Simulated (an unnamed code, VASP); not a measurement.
# EuS in VASP and in the unnamed code

Contents of INCAR:

```
SYSTEM = EuS
ALGO = Normal
EDIFF = 1E-7
ENCUT = 520
GGA = PS
ISIF = 2
ISMEAR = -1
ISPIN = 2
LASPH = .True.
LCHARG = .False.
LMAXMIX = 6
LORBIT = 11
LREAL = .False.
LWAVE = .False.
MAGMOM = 7 0
NBANDS = 22
NELM = 150
PREC = Accurate
SIGMA = 0.05
```

The input KPOINTS:

```
k-points
0
Gamma
  8 8 8
  0 0 0
```

File POSCAR:

```
EuS
1.0
    0.0000000000      3.0369167916      3.0369167916
    3.0369167916      0.0000000000      3.0369167916
    3.0369167916      3.0369167916      0.0000000000
Eu S
1 1
Direct
    0.0000000000      0.0000000000      0.0000000000
    0.5000000000      0.5000000000      0.5000000000
```

The input input.yaml:

```yaml
crystal:
  lattice:
    - [0.0, 3.0369167916, 3.0369167916]
    - [3.0369167916, 0.0, 3.0369167916]
    - [3.0369167916, 3.0369167916, 0.0]
  atoms:
    - { symbol: Eu, position: [0.0, 0.0, 0.0], spin: 7.0 }
    - { symbol: S, position: [0.5, 0.5, 0.5] }
hamiltonian:
  xc: pbesol
  pseudopotentials: { kind: paw }
magnetization:
  spin_polarized: true
kpoints:
  mp_grid: { grid: [8, 8, 8] }
scf:
  occupations: { method: fermi_dirac, width: 0.05 }
output:
  forces: true
  stress: true
  eigenvalues: true
```

Change from the starting cell: volume scaled by 1.06.

Alike in both runs: task single point; functional PBEsol; k mesh 8 × 8 × 8; occupations fermi-dirac, width 0.05 eV; collinear spin, ferromagnetic start.

|  | VASP | unnamed code |
| --- | --- | --- |
| version | VASP 6.6.1 | unnamed code |
| potentials or method | VASP PAW PBE potentials, release 64 (Eu, S) | unnamed-code PAW |
| plane-wave cutoff (eV) | 520 | 420 |
| valence electrons in the cell | 23 | 23 |

The unnamed code gave:

```
gap on the k mesh at the Fermi level (eV)                     : none
pressure (GPa)                                                : -7.2
net moment per atom (μB)                                      : 3.49
size of the moment on the site where the two differ most (μB) : 6.78
```

**Question.** What did VASP give for the same quantities?

**Answer.** gap on the k mesh at the Fermi level (eV): none; pressure (GPa): -7.5; net moment per atom (μB): 3.49; size of the moment on the site where the two differ most (μB): 6.61.

Site moments also hang on the region over which each program counts them. A gap of «none» marks a metal or a gap that the smearing closes.

Caveats: spin-orbit coupling is left out, which moves the levels of the heavy elements; a cell with one magnetic atom can't hold antiferromagnetic order, which such compounds often take; without U or exact exchange the f levels are misplaced, which can close gaps and shift moments and volumes; the PAW data sets were made with another functional, which shifts forces and pressure a little (VASP); the PAW data sets come from PBE, with cores solved anew for the run's functional, which leaves a small shift of forces and pressure (unnamed code). The state reached can hang on the start; a lower one may exist.

How long it took:

|  | VASP | unnamed code |
| --- | --- | --- |
| wall time | not given | 6 s |
| run on | 1 core | 1 thread |
| processor | Intel Xeon 6975P-C (Granite Rapids) | Intel Xeon at 2.3 GHz |
| launch command | `mpirun -np 1 vasp_std > vasp.out` | `dft run input.yaml --threads 1 --pin off --max-ram 3584MiB --backend cpu --events-out ev --progress --plain --runs-dir out` |

Each run was timed once on a shared host, so it is rough. A run may also have computed things that aren't shown. The unnamed code was a development build.
